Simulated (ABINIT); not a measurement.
Write the native input for ABINIT 10.8.3 (patched build) that does the following.

```yaml
Task: equation of state
Functional: PBE
Potentials_or_basis: JTH PAW PBE v2.0
Cutoff: 517 eV
k_mesh: 7 × 7 × 4
Occupations: fermi-dirac, width 0.05 eV
Spin: no spin polarisation
Fine-grid_cutoff: 1034.03 eV
Exchange_and_correlation_inside_the_PAW_spheres: full angular mesh (pawxcdev 0, this build's default; the released program takes 1)
```

The system is MgTe.

```xyz
4
Lattice="4.5200 0.0000 0.0000 -2.2600 3.9144 0.0000 0.0000 0.0000 7.3300" Properties=species:S:1:pos:R:3 pbc="T T T"
Te    2.2600    1.3048    6.4870
Te    0.0000    2.6096    2.8220
Mg    2.2600    1.3048    3.6650
Mg    0.0000    2.6096    0.0000
```

One way to write it, as run:

run.abi

```
# Datasets: one volume each
ndtset 7
getwfk -1
scalecart1 3*0.9795861087
scalecart2 3*0.9864848297
scalecart3 3*0.9932883884
scalecart4 3*1.0000000000
scalecart5 3*1.0066227096
scalecart6 3*1.0131594038
scalecart7 3*1.0196128224

# Pseudopotentials
pp_dirpath "./"
pseudos "Te.GGA_PBE-JTH.xml, Mg.GGA_PBE-JTH.xml"

# Structure
acell 4.52 4.52 7.33 Angstrom
rprim
     1.0000000000     0.0000000000     0.0000000000
    -0.5000000000     0.8660254038     0.0000000000
     0.0000000000     0.0000000000     1.0000000000
ntypat 2
znucl 52 12
natom 4
typat 1 1 2 2
xred
     0.6666666667     0.3333333333     0.8850000000
     0.3333333333     0.6666666667     0.3850000000
     0.6666666667     0.3333333333     0.5000000000
     0.3333333333     0.6666666667     0.0000000000

# Plane-wave basis
ecut 517.016339 eV
pawecutdg 38.0

# k points
kptopt 1
ngkpt 7 7 4
nshiftk 1
shiftk 0.0 0.0 0.0

# Exchange and correlation
ixc 11

# Bands and occupations
nband 20
occopt 3
tsmear 0.00183747

# SCF cycle
nstep 100
tolvrs 1.0e-9

# Output
iomode 3
prtwf 1
prtden 0
prteig 0
prtebands 0
enunit 1
```

Potentials or basis: JTH PAW PBE v2.0.

Run with:

```bash
$ abinit run.abi > log 2>&1
```

It gave:

```json
{"Equilibrium volume": "34.50 Å³/atom (rough: see the caveat)", "Bulk modulus at fixed shape and positions": "34 GPa (rough)"}
```

Caveat: pressures at fixed basis lie under the slope of the energies; the minimum lies near or beyond the end of the volumes run; the cell was scaled at fixed shape and fractional positions, which overstates the stiffness of a crystal with free parameters, most of all of layers and chains.

Wall time 5.7 min on 1 thread of Arm Neoverse V1 (shared host), peak memory 0.21 GiB.
